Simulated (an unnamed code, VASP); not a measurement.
**CaF2 in VASP and in the unnamed code**

```
CELL_PARAMETERS angstrom
5.92910 0.00000 0.00000
0.00000 3.56362 0.00000
0.00000 0.00000 6.99178
ATOMIC_POSITIONS crystal
Ca 0.24907 0.25000 0.88814
Ca 0.75093 0.75000 0.11186
Ca 0.74907 0.25000 0.61186
Ca 0.25093 0.75000 0.38814
F 0.47858 0.25000 0.16574
F 0.52142 0.75000 0.83426
F 0.97858 0.25000 0.33426
F 0.02142 0.75000 0.66574
F 0.64349 0.75000 0.42648
F 0.35651 0.25000 0.57352
F 0.14349 0.75000 0.07352
F 0.85651 0.25000 0.92648
```

The cell comes from a database or a generator and needn't be the stable form of this composition.

Alike in both runs: task electric field gradients; functional PBE; k mesh 4 × 6 × 3; no spin polarisation.

|  | VASP | unnamed code |
| --- | --- | --- |
| version | VASP 6.6.1 | unnamed code |
| potentials or method | VASP PAW PBE potentials, release 64 (Ca_sv, F) | plane-wave PAW, scalar-relativistic |
| plane-wave cutoff (eV) | 520 | 450 |
| occupations | tetrahedron | tetrahedron-uncorrected |
| valence electrons in the cell | 96 | 96 |

VASP gave:

| Item | Value |
| --- | --- |
| gap on the k mesh at the Fermi level (eV) | 7.79 |
| pressure (GPa) | 3.7 |
| largest component of the traceless stress (GPa) | 0.11 |
| rms of the force components (eV/Å) | 0.010 |
| Vzz of the field gradient on the site that differs most (V/Å²) | -18.2 |

Task: What did the unnamed code give for the same quantities?

Result: gap on the k mesh at the Fermi level (eV): 7.81; pressure (GPa): 3.4; largest component of the traceless stress (GPa): 0.16; rms of the force components (eV/Å): 0.017; Vzz of the field gradient on the site that differs most (V/Å²): -17.6.

Atom by atom the forces differ by 0.009 eV/Å (rms over components). The unnamed code warned: «band_table_not_solved_further».

Caveats: an odd mesh through Γ misses points on the zone boundary, where band edges often lie. PBE gaps usually lie below the measured ones, often by a third to a half.

Time and hardware:

- unnamed code: 12 s of wall time on 1 thread of an Intel Xeon Platinum 8375C (Ice Lake), started by `dft run input.yaml --threads 1 --pin off --max-ram 2560MiB --backend cpu --events-out ev --progress --plain --runs-dir out`.

Each time is that of a single run on a shared host, so it is rough. A time includes anything else that the run computed. The unnamed code was a development build.
